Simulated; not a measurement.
**Epitaxial strain in TiCl$_{2}$: moduli and critical thickness**

The calculation used DFT PBE+D3(BJ), scalar-relativistic, plane waves, PAW. Settings: 420 eV cutoff, 15×15×8 k-mesh, Gaussian smearing of 0.10 eV, no spin polarisation.

The relaxed crystal:

```yaml
crystal:
  lattice:
    - [3.24128, 0.00000, 0.00000]
    - [-1.62064, 2.80703, 0.00000]
    - [0.00000, 0.00000, 6.26315]
  atoms:
    - { symbol: Ti, position: [0.00000, 0.00000, 0.00000] }
    - { symbol: Cl, position: [0.33333, 0.66667, 0.25515] }
    - { symbol: Cl, position: [0.66667, 0.33333, 0.74485] }
```

The a-b plane is strained alike in both directions, as on a substrate, while c and the atoms relax within the symmetry that the strain leaves. Stress is positive in compression; energies are free energies at the smearing used, per atom. In a metal the modulus and the response of c depend on the k mesh and the smearing, and in simple metals such as Al they can be off by tens of per cent.

```csv
strain (%),c (Å),σ in plane (GPa),ΔE (meV/atom)
-3.0,6.3827,4.35,14.40
-2.0,6.3457,2.71,6.14
-1.0,6.3067,1.27,1.48
+0.0,6.2632,0.02,0.00
+1.0,6.2217,-1.08,1.30
+2.0,6.1761,-2.02,5.02
+3.0,6.1251,-2.81,10.80
```

Get the biaxial modulus twice, from the stresses and from the energies of the innermost pair.

From stress: M = −Δσ/Δε = (1.27 − (-1.08)) / 0.020 = 118 GPa. Two in-plane directions each store σε/2, so the energy density is Mε²: M = (mean ΔE)/(V ε²) = 1.39 meV / (18.995 Å³ × 0.010²) × 0.16022 GPa Å³/meV = 117 GPa. The two agree.

How well does Mε², with M from the stresses, predict the outermost points?

12.5 meV predicted against 14.4 computed at -3.0 %; 12.5 meV predicted against 10.8 computed at +3.0 %. Compression costs more than stretching, the usual sign of bonds that stiffen as they shorten.

How does c respond, and up to what thickness can a film with 1 % or 2 % misfit stay coherent on a thick substrate?

c answers with ε_c = −0.68 ε. In an isotropic solid that ratio is 2ν/(1 − ν), so ν = r/(2 + r) = 0.25. A film of thickness h stores Mε²h per area, 11.8 mJ/m² per nm at 1 %. The Matthews–Blakeslee balance for pure edge misfit dislocations, h = b/(8πf(1 + ν)) × (ln(h/b) + 1), with b taken as the in-plane vector a = 3.24 Å, solved by iteration, gives 3.5 nm at f = 1 % and 1.2 nm at 2 %. This is an isotropic estimate in which the moduli cancel; the real Burgers vector, glide system, anisotropy and slow kinetics can shift it by a factor of a few, mostly upward.

The strain response is smooth and anharmonic: the in-plane stress rises faster in compression than in tension, while c shrinks steadily as the layers are stretched. In an octahedrally coordinated layered dichloride, this coupling can come from Ti–Cl bonds tilting to preserve their length, which thins the slab, as well as from changes in the van der Waals gap; c alone cannot separate the two.

The reference lattice, however, disagrees with the known crystal: a = 3.24 Å is much too short and c too long. The likely cause is the imposed non-magnetic state. Ti(II) is d², and without local moments its t2g electrons can delocalise into Ti–Ti bonding across the shared octahedral edges, pulling the metal sublattice together. The modulus of about 118 GPa therefore describes this over-bonded state and probably doesn't carry over to magnetic TiCl₂, nor does a misfit measured from its lattice constant. Weak adhesion across a van der Waals interface could also let a film slip rather than take up the substrate's strain.

Wall times with 3 atoms in the input, where recorded: PBE+D3(BJ) single point, 17 s; PBE+D3(BJ) cell relaxation (6 runs), 92 to 99 s each. They ran on one thread (processor not recorded). Launch command: `dft run input.yaml --threads 1 --pin off --max-ram 1331MiB --backend cpu --events-out ev --progress --plain --runs-dir out`. This isn't a like-for-like benchmark. The program was a development build.
